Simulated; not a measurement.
HgTe (Coloradoite), 2 atoms in the cell. The structure is cubic, space group F-43m (No. 216). The conventional cell has a = 6.429 Å, b = 6.429 Å, c = 6.429 Å, α = 90.00°, β = 90.00°, γ = 90.00°. Hg (site symmetry -43m) is surrounded by 4 Te at 2.78 Å. Around Te (site symmetry -43m) lie 4 Hg at 2.78 Å. 

| Item | Value |
| --- | --- |
| Program | unnamed code |
| Task | single point |
| Functional | r2SCAN0 |
| Potentials or basis | built-in PAW |
| Cutoff | 500 eV (not typed: the program's choice for these potentials) |
| k mesh | 4 × 4 × 4 |
| Occupations | fermi-dirac, width 0.05 eV |
| Spin | spin-orbit coupling, no magnetisation |

Potentials or basis: built-in PAW.

Run with:

```console
$ dft run input.yaml --threads 2 --pin off --max-ram 5632MiB --backend cpu --events-out ev --progress --plain --runs-dir out
```

Hardware: 2 threads of Intel(R) Xeon(R) Platinum 8259CL CPU @ 2.50GHz (Skylake/Cascade Lake), with other jobs on the host.

Task: Estimate the wall time of this run.

Result: It took 4.4 min on 2 threads of Intel(R) Xeon(R) Platinum 8259CL CPU @ 2.50GHz (Skylake/Cascade Lake), on a shared host, peak memory 2.2 GiB. Counts: scf iterations 31, plane waves 1687, k points 8, bands 44.
